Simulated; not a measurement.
**LuVO4: do the settings matter for the field gradients?**

Cell: a COD entry (listed for 973 K), taken as it stands.

Space group I4_1/amd:1 (No. 141); a = 7.0395, c = 6.2796 Å.

```csv
site,Wyckoff,site symmetry,x,y,z
Lu,4a,-4m2,0.0000,0.5000,0.2500
V,4b,-4m2,0.0000,0.0000,0.5000
O,16h,.m.,0.0000,0.1861,0.3316
```

One atom of each set is listed; the run and its k-mesh use a cell of 12 atoms with edges of 5.89, 5.89, 5.89 Å.

Reference run. All values are calculated (DFT, PBE, plane waves and PAW, scalar-relativistic, 420 eV cutoff, Γ-centred 5×5×5 k-points, Fermi–Dirac smearing 0.02 eV), not measured.

(1) The input is changed as follows: `hamiltonian.hubbard`: not typed → {sites: [{species: V, l: d, u_eff: 2.0}], double_counting: fll}. What happens to V_zz (10²¹ V/m²) and η?

## Answers

(1) 

```json
{"site": "Lu", "V_zz reference": "13.66", "η reference": "0.00", "V_zz changed": "13.69", "η changed": "0.00"}
{"site": "V", "V_zz reference": "-2.73", "η reference": "0.00", "V_zz changed": "-2.78", "η changed": "0.00"}
{"site": "O", "V_zz reference": "-2.10", "η reference": "0.64", "V_zz changed": "-2.18", "η changed": "0.74"}
```

The largest change of V_zz is on O, from -2.10 to -2.18. In per cent, |V_zz| changes by 0 on Lu, +2 on V, +4 on O (all sites that start above 0.5). SCF iterations: 8 and 12.

On the reference run: The calculated pressure of 5 GPa (PBE) comes largely from the unrelaxed atoms: it is 1.4 GPa once they are relaxed in the same cell. The largest force is 1.6 eV/Å, so the atoms aren't at the calculated equilibrium and relaxing them would move these values. Without spin–orbit coupling the gradients at and beside Lu can be off by some per cent, at some sites by more.

Cost: 3 timed runs behind this (inputs of 12 atoms) needed 13 to 30 s of wall time each, on one thread of Intel Xeon 6975P-C (Granite Rapids). Launch command: `dft run input.yaml --threads 1 --pin off --max-ram 2560MiB --backend cpu --events-out ev --progress --plain --runs-dir out`. The hosts were shared, and the program was a development build.
